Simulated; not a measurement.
## Be2B: strain energy, fitted

Be2B, Fm-3m, a = 4.569 Å. The structure is a COD entry; whether it is the stable form wasn't checked. The program: PBE, PAW, 420 eV, Γ-centred 12×12×8 mesh on 6 atoms, Gaussian smearing 0.10 eV; no spin polarisation. Series: strain along c alone, the other axes held, atoms fixed by symmetry; x is the strain in per cent. The axes a, b, c are those of the computed cell (3.231, 3.231, 4.569 Å), along [1 1 0], [-1 1 0], [0 0 1] of the cell named above. y is the free energy over the unstrained cell, V0 = 7.949 Å³/atom.

```
x (%) y (meV/atom)
 -6.0             ?
 -4.0         12.79
 -2.0          3.20
  0.0          0.00
  2.0          2.78
  4.0         10.63
  6.0         22.58
```

Problem. Fit y = c2 x² + c3 x³ to the other rows, turn c2 into a modulus, and predict the missing energy.

Solution. Least squares on the rows shown. y = 0.73188 x² − 0.017379 x³. In eV per unit strain² c2 is 7.319; this is C33 with relaxed ions (E = ½ C33 V0 ε²): 2 × 7.319 × 160.2 / (7.949) = 295 GPa. The unstrained cell keeps some stress along the strain, worth a slope of -0.05 meV/atom per %, which the form leaves out. At x = -6.0 the fit asked for gives 30.10 meV/atom. The run gave 29.56 meV/atom, so the fit is 0.54 meV/atom too high, 1.8 % of the span of the series, against an rms of 0.06 meV/atom on the fitted rows. The row lies outside the fitted range. With a term in x⁴ added, a fit to the same known rows predicts 29.86 meV/atom, which recovers part of the miss; the known rows don't hold the rest.

Time and hardware: 7 of the runs behind this (PBE single point; inputs of 6 atoms) took 2.5 to 4.8 s of wall time each (median 2.6 s), on one thread (processor not recorded). The program was a development build.
